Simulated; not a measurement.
CuPd under pressure

Level of theory: DFT PBEsol, scalar-relativistic, plane waves, PAW. Run with 420 eV cutoff, 14×14×14 k-mesh, Gaussian smearing of 0.10 eV, no spin polarisation.

Reference structure (relaxed):

```
CELL_PARAMETERS angstrom
2.96147 0.00000 0.00000
0.00000 2.96147 0.00000
0.00000 0.00000 2.96147
ATOMIC_POSITIONS crystal
Cu 0.00000 0.00000 0.00000
Pd 0.50000 0.50000 0.50000
```

Cell and atoms are relaxed at each pressure within the symmetry of the start, at zero temperature, so transitions that lower the symmetry aren't seen. The k-mesh given is that at zero pressure and may differ at others. a, b and c are the lengths of the cell vectors above.

```
P (GPa) V (Å³/atom) V/V0  a (Å) b (Å) c (Å)
     -2        13.14  1.012  2.973  2.973  2.973
      0        12.99  1.000  2.961  2.961  2.961
      2        12.85  0.990  2.951  2.951  2.951
      5        12.66  0.975  2.937  2.937  2.937
     10        12.38  0.953  2.915  2.915  2.915
     20        11.91  0.917  2.878  2.878  2.878
     40        11.21  0.863  2.819  2.819  2.819
```

(1) What bulk modulus and pressure derivative fit these points?

Results:

(1) A third-order Birch–Murnaghan fit gives B0 = 185 GPa and B0' = 5.2.

Run times: 7 of the runs behind this (inputs of 2 atoms) needed 8.8 to 14 s of wall time each (median 9.4 s), on one thread of Arm Neoverse V1 or Arm Neoverse V2. Among them: PBEsol cell relaxation, 14 s. The hosts were shared with other jobs. The program was a development build.
